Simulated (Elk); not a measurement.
Energy loss in Ta (Im-3m) at finite momentum

```
CELL_PARAMETERS angstrom
-1.65128 1.65128 1.65128
1.65128 -1.65128 1.65128
1.65128 1.65128 -1.65128
ATOMIC_POSITIONS crystal
Ta 0.00000 0.00000 0.00000
```

Level of theory, where no other is named: PBEsol, all-electron APW+lo in Elk 11.2.3 with local patches, scalar-relativistic. k mesh 10×10×10, line width of 0.190 eV, RKmax 7.5. Cell and positions are as listed in the database, not relaxed.

Random-phase approximation with local fields up to 2.5 bohr⁻¹ and an energy cutoff (emaxrf) of 41 eV, q along [110], window to 30 eV, curves smoothed by a further Gaussian of 0.3 eV.

Q: Where does the highest loss peak inside the window lie at each momentum transfer?

A: 

```
q (Å⁻¹)  peak (eV)  height
  0.269      21.76    2.78
  0.538      22.70    2.35
  0.807      23.02    1.81
```

The highest peak can change from one feature to another as q grows.

Q: Tabulate −Im 1/ε(q, E).

A: 

| E (eV) | q = 0.27 | q = 0.54 | q = 0.81 |
| --- | --- | --- | --- |
| 0.8 | 0.011 | 0.016 | 0.018 |
| 1.4 | 0.027 | 0.034 | 0.037 |
| 2.0 | 0.060 | 0.048 | 0.048 |
| 2.6 | 0.066 | 0.050 | 0.045 |
| 3.2 | 0.070 | 0.057 | 0.054 |
| 3.8 | 0.067 | 0.067 | 0.070 |
| 4.4 | 0.065 | 0.069 | 0.087 |
| 5.0 | 0.058 | 0.076 | 0.102 |
| 5.6 | 0.064 | 0.090 | 0.114 |
| 6.2 | 0.072 | 0.091 | 0.115 |
| 6.8 | 0.092 | 0.112 | 0.135 |
| 7.4 | 0.137 | 0.155 | 0.161 |
| 8.0 | 0.184 | 0.175 | 0.198 |
| 8.6 | 0.215 | 0.215 | 0.210 |
| 9.2 | 0.227 | 0.260 | 0.245 |
| 9.8 | 0.212 | 0.308 | 0.325 |
| 10.4 | 0.231 | 0.334 | 0.361 |
| 11.0 | 0.301 | 0.343 | 0.385 |
| 11.6 | 0.299 | 0.266 | 0.317 |
| 12.2 | 0.288 | 0.248 | 0.311 |
| 12.8 | 0.322 | 0.296 | 0.270 |
| 13.4 | 0.368 | 0.322 | 0.290 |
| 14.0 | 0.365 | 0.324 | 0.311 |
| 14.6 | 0.363 | 0.367 | 0.309 |
| 15.2 | 0.385 | 0.387 | 0.319 |
| 15.8 | 0.403 | 0.401 | 0.365 |
| 16.4 | 0.423 | 0.432 | 0.415 |
| 17.0 | 0.495 | 0.532 | 0.473 |
| 17.6 | 0.565 | 0.579 | 0.519 |
| 18.2 | 0.722 | 0.665 | 0.561 |
| 18.8 | 1.040 | 0.843 | 0.739 |
| 19.4 | 1.270 | 1.036 | 0.877 |
| 20.0 | 1.769 | 1.453 | 1.149 |
| 20.6 | 2.195 | 1.847 | 1.369 |
| 21.2 | 2.485 | 1.884 | 1.406 |
| 21.8 | 2.782 | 2.150 | 1.505 |
| 22.4 | 2.644 | 2.289 | 1.583 |
| 23.0 | 2.482 | 2.264 | 1.806 |
| 23.6 | 2.084 | 1.819 | 1.625 |
| 24.2 | 2.071 | 1.970 | 1.533 |
| 24.8 | 1.822 | 1.972 | 1.529 |
| 25.4 | 1.432 | 1.716 | 1.668 |
| 26.0 | 0.879 | 1.090 | 1.407 |
| 26.6 | 0.640 | 0.781 | 0.989 |
| 27.2 | 0.497 | 0.658 | 0.881 |
| 27.8 | 0.365 | 0.542 | 0.809 |
| 28.4 | 0.307 | 0.449 | 0.718 |
| 29.0 | 0.259 | 0.375 | 0.614 |
| 29.6 | 0.226 | 0.279 | 0.443 |

Limits of these numbers: coarse k mesh; no spin-orbit coupling on heavy atoms; this read-out of Elk was held against a second program or published values on a few crystals only; spectra summed at the mesh points alone; local fields cut at few waves; the k mesh is coarse, so small wiggles aren't features, and a higher peak can lie above the window.

Cost: 3 timed runs behind this needed 3.5 min of wall time each, on one thread of Arm Neoverse V2. Launch command: `OMP_NUM_THREADS=1 elk`. The hosts were shared with other jobs.
